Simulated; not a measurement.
**ScAl$_{3}$: a film clamped to a substrate**

The calculation used DFT PBEsol, scalar-relativistic, plane waves, PAW. The runs took a 420 eV cutoff, a Γ-centred 12×12×12 mesh and Gaussian smearing (0.15 eV). No spin polarisation. Energies are free energies at this smearing, counted from the undisturbed cell; pressure is positive in compression.

The starting cell (relaxed at this level; it needn't be the usual structure):

```
CELL_PARAMETERS angstrom
4.07130 0.00000 0.00000
0.00000 4.07130 0.00000
0.00000 0.00000 4.07130
ATOMIC_POSITIONS crystal
Sc 0.00000 0.00000 0.00000
Al 0.50000 0.00000 0.50000
Al 0.00000 0.50000 0.50000
Al 0.50000 0.50000 0.00000
```

The cell (4 atoms, V0 = 67.48 Å³) is strained by p along both x and y and by q along z, fractional coordinates fixed. τp = (1/V0) ∂E/∂p = (σxx + σyy)(1 + p)(1 + q) and τq = (1/V0) ∂E/∂q = σzz(1 + p)², with tension positive.

```csv
p,q,ΔE (meV/atom),τp (GPa),τq (GPa)
0.000,0.000,0.00,-0.08,-0.04
-0.040,0.000,44.28,-22.11,-3.65
0.040,0.000,34.73,15.62,3.15
0.000,-0.040,17.31,-4.03,-8.44
0.000,0.040,14.76,2.84,6.77
```

Problem. Get the second derivatives of the energy density.

Solution. Central differences give A = ∂τp/∂p = 472 GPa (C11 + C22 + 2 C12), C = ∂τq/∂q = 190 GPa (C33) and the cross term B = ∂τq/∂p = 85 GPa (C13 + C23); ∂τp/∂q = 86 GPa must equal B, and any difference shows higher-order terms. Steps this large leave an error of some per cent of A or C in all of these, which can swamp a small B. The ions are clamped. In a cubic crystal C11 = C = 190, C12 = B/2 = 43 GPa and A should be 2(C11 + C12) = 465 GPa; the bulk modulus is (C11 + 2 C12)/3 = 92 GPa.

Problem. A film of this crystal grows with z along the normal on a substrate that imposes p. How does its thickness respond, and what does the misfit cost?

Solution. Count p and q from the stress-free cell. A free surface needs τq = 0, so q = −(B/C) p = -0.45 p. The energy density left is (A − B²/C) p²/2 = M p², with the biaxial modulus M = 217 GPa; a misfit of 1 % costs 2.28 meV/atom, against 2.48 meV/atom if the thickness were held.

At p = -0.080 the energies along q are 358.8 (q = -0.080), 252.6 (q = -0.040), 197.0 (q = 0.000), 181.7 (q = 0.040), 194.8 (q = 0.080) meV/atom.

Problem. Does the linear rule hold at this misfit?

Solution. A parabola through the lowest point and its neighbours has its minimum at q = 0.042, 181.7 meV/atom. With the stress left in the starting cell, τp0 and τq0, linear elasticity gives q = −(τq0 + Bp)/C = 0.036 and E = V0(τp0 p + τq0 q + Ap²/2 + Bpq + Cq²/2)/N = 146.6 meV/atom. The energies differ by more than a tenth, so the quadratic law fails here: the gap holds the anharmonic part, with some error from the wide steps. Cubic terms also shift the vertex of so wide a parabola.

In a metal these slopes depend on the k mesh and the smearing.

ScAl₃ resists stretching along the cube axes strongly but couples them only weakly: C12 is 43 GPa against a C11 of 190 GPa. Letting the thickness relax therefore recovers little of the misfit energy, 2.28 instead of 2.48 meV/atom at 1 % misfit. Elemental aluminium has a much larger C12 relative to C11. The difference probably reflects directional Sc d–Al p hybridisation, which penalises changes of bond angle as well as of volume, though no electronic structure is given here to test this.

Compression costs more than equal extension both in the plane and along the normal, as expected when short-range repulsion steepens while bonding weakens with distance. This is why the harmonic law underestimates the energy of the strongly compressed film. Clamping the ions costs nothing here: every atom sits on an inversion centre that these strains preserve, so no internal relaxation is driven by symmetry. Without a shear strain, the constants settle neither the elastic anisotropy nor the film's resistance to dislocations.

Run times: 25 of the runs behind this (PBEsol single point; inputs of 4 atoms) needed 2 to 7.6 s of wall time each (median 5.2 s), on 1 to 2 threads of Arm Neoverse V2. Launch command of the longest: `dft run input.yaml --threads 2 --pin off --max-ram 5120MiB --backend cpu --events-out ev --progress --plain --runs-dir out`. The hosts were shared, so the times are rough. The program was a development build.
